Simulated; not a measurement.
A plane-wave DFT run (scalar-relativistic PAW potentials unless the input names others): input and command.

```yaml
crystal:
  lattice:
    - [7.98881189, 0.0, 0.0]
    - [-3.99440594, 6.91851404, 0.0]
    - [0.0, 0.0, 10.48290495]
  atoms:
    - { symbol: Sb, position: [0.3333333333, 0.6666666667, 0.25] }
    - { symbol: Sb, position: [0.6666666667, 0.3333333333, 0.75] }
    - { symbol: Pt, position: [0.0, 0.0, 0.0] }
    - { symbol: Pt, position: [0.0, 0.0, 0.5] }
basis:
  ecutwfc: 420
kpoints:
  mp_grid: { grid: [12, 12, 8] }
hamiltonian:
  xc: pbe
scf:
  occupations: { method: gaussian, width: 0.1 }
  max_iter: 50
output:
  forces: true
  eigenvalues: true
  stress: true
```

```bash
dft run input.yaml --threads 1 --pin off --max-ram 2560MiB --backend cpu --events-out ev --progress --plain --runs-dir out
```

Abridged log:
```
Pseudopotentials: kind: paw
Pseudopotential: Sb, paw, valence charge 15, recommended cutoff 420 eV (normal)
Pseudopotential: Pt, paw, valence charge 18, recommended cutoff 420 eV (normal)
Functional definition: PBE
Crystal: 4 atoms, lattice volume = 579.398 Å³
Basis set: ecut = 420 eV, 11321 PW (Γ), exchange–correlation on 108×108×144 points (8 copies of the dense FFT grid, shifted against one another)
Bands: 40, of which v1, the nominal top of the filled ones, is band 33 counted from 1 (32 counted from 0)
Symmetry: 24 space group operations
Space group: P63/mmc (ITA 194), of the structure as read, at distance tolerance 8.3e-5 Å
k-points: 95 of 1152
Initial density: superposition of atomic densities (neutral atoms: chi_scale 0, normalization atom), corrected by the library's trained network
Initial wavefunctions: pseudopotential atomic-orbital guess
Functional: x = pbe(κ = 0.804, μ = 0.21951497), c = pbe(β = 0.06672455)
SCF iter   1: F=—  HF=-37998.650606 eV  |F-HF|=—  |Δ(HF+E_count)|=         —  Δρ=2.85e-2  dr2=2.89e1  ethr=1.77e-3  ⟨swp⟩=6.9  Hψ=13399  notcnv=0
SCF iter   2: F=—  HF=-38012.647160 eV  |F-HF|=—  |Δ(HF+E_count)|=    1.40e1  Δρ=1.12e-1  dr2=2.23e2  ethr=1.77e-3  ⟨swp⟩=5.7  Hψ=10229  notcnv=0  recentre
SCF iter   3: F=—  HF=-37997.254463 eV  |F-HF|=—  |Δ(HF+E_count)|=    1.54e1  Δρ=1.89e-2  dr2=1.02e1  ethr=1.77e-3  ⟨swp⟩=3.9  Hψ=8684  notcnv=0
SCF iter   4: F=—  HF=-37997.640667 eV  |F-HF|=—  |Δ(HF+E_count)|=   3.86e-1  Δρ=5.56e-2  dr2=6.95e1  ethr=1.77e-3  ⟨swp⟩=2.8  Hψ=4898  notcnv=0  recentre
SCF iter   5: F=—  HF=-37997.089902 eV  |F-HF|=—  |Δ(HF+E_count)|=   5.51e-1  Δρ=1.57e-2  dr2=4.62e0  ethr=1.77e-3  ⟨swp⟩=2.1  Hψ=4157  notcnv=0
SCF iter   6: F=—  HF=-37997.582003 eV  |F-HF|=—  |Δ(HF+E_count)|=   4.92e-1  Δρ=2.38e-2  dr2=1.50e1  ethr=1.77e-3  ⟨swp⟩=2.5  Hψ=4749  notcnv=0  recentre
SCF iter   7: F=—  HF=-37997.358040 eV  |F-HF|=—  |Δ(HF+E_count)|=   2.24e-1  Δρ=2.11e-2  dr2=8.53e0  ethr=1.77e-3  ⟨swp⟩=1.0  Hψ=3872  notcnv=0
SCF iter   8: F=—  HF=-37997.036282 eV  |F-HF|=—  |Δ(HF+E_count)|=   3.22e-1  Δρ=1.51e-2  dr2=4.73e0  ethr=1.77e-3  ⟨swp⟩=1.9  Hψ=4473  notcnv=0
   ...
SCF iter  16: F=—  HF=-37996.872331 eV  |F-HF|=—  |Δ(HF+E_count)|=   1.22e-3  Δρ=1.91e-3  dr2=6.59e-2  ethr=1.02e-4  ⟨swp⟩=1.0  Hψ=3824  notcnv=0
SCF iter  17: F=—  HF=-37996.871377 eV  |F-HF|=—  |Δ(HF+E_count)|=   9.54e-4  Δρ=5.98e-4  dr2=5.45e-3  ethr=9.98e-5  ⟨swp⟩=1.0  Hψ=3800  notcnv=0
SCF iter  18: F=—  HF=-37996.871271 eV  |F-HF|=—  |Δ(HF+E_count)|=   1.06e-4  Δρ=4.12e-5  dr2=1.76e-5  ethr=8.26e-6  ⟨swp⟩=1.0  Hψ=3800  notcnv=0
SCF iter  19: F=—  HF=-37996.871461 eV  |F-HF|=—  |Δ(HF+E_count)|=   1.91e-4  Δρ=1.32e-5  dr2=1.51e-6  ethr=2.67e-8  ⟨swp⟩=1.0  Hψ=3808  notcnv=0
SCF iter  20: F=—  HF=-37996.871462 eV  |F-HF|=—  |Δ(HF+E_count)|=   5.32e-7  Δρ=1.79e-5  dr2=4.70e-6  ethr=2.28e-9  ⟨swp⟩=2.1  Hψ=4988  notcnv=0
SCF iter  21: F=—  HF=-37996.871462 eV  |F-HF|=—  |Δ(HF+E_count)|=   1.63e-8  Δρ=3.42e-6  dr2=1.57e-7  ethr=2.28e-9  ⟨swp⟩=1.3  Hψ=3832  notcnv=0
SCF iter  22: F=—  HF=-37996.871462 eV  |F-HF|=—  |Δ(HF+E_count)|=   2.03e-9  Δρ=2.79e-6  dr2=1.39e-7  ethr=1.52e-10  ⟨swp⟩=5.2  Hψ=12900  notcnv=0
SCF iter  23: F=-37996.871462 eV  HF=-37996.871462 eV  |F-HF|=2.04e-8  |Δ(HF+E_count)|=   1.14e-9  Δρ=1.37e-6  dr2=2.29e-8  ethr=1.52e-10  ⟨swp⟩=2.0  Hψ=11078  notcnv=0
SCF 1 converged in 23 iterations: F = -37996.871462 eV  dr2 = 2.29e-8
SCF converged after 23 iterations
Free energy (F): -37996.871462 eV
Harris-Foulkes:  -37996.871462 eV  (|F-HF|=2.04e-8)
Internal energy: -37996.630986 eV  (E = F + TS)
E sigma→0 (E₀):  -37996.751224 eV
Entropy (-TS):   -0.240476 eV (-60.119 meV/atom)
Fermi energy:    -2.277287 eV
--- Forces (eV/Å), atoms counted from 1 ---
  atom   1  Sb     0.00000000     0.00000000     0.00000000
  atom   2  Sb     0.00000000     0.00000000     0.00000000
  atom   3  Pt     0.00000000     0.00000000     0.00000000
  atom   4  Pt     0.00000000     0.00000000     0.00000000
--- Stress (GPa, compression-positive) ---
       -1.073012       0.000000       0.000000
        0.000000      -1.073012       0.000000
        0.000000       0.000000      -0.949235
  P = ⅓ Tr σ = -1.0318 GPa (-10.318 kbar)
```

**Question.** The run was meant for a cell not far from equilibrium. What is wrong with this input?

**Answer.** The fault is a lattice typed in bohr (lattice vectors times 1.890). Setting it back cures it. The run converged all the same, with an energy at zero smearing 5.0 eV/atom above the reference's, pressure -1.03 GPa, largest force 0.000 eV/Å, no gap on the mesh, so convergence alone doesn't show that an input is right. A reference run of the cell with lattice vectors 4.2275 0.0000 0.0000; -2.1137 3.6611 0.0000; 0.0000 0.0000 5.5473 Å and the atoms in their places converged with pressure 0.04 GPa, largest force 0.000 eV/Å, no gap on the mesh.

It took 2.6 min on 1 thread of Intel(R) Xeon(R) Platinum 8488C (Sapphire Rapids), on a shared host, peak memory 1.7 GiB.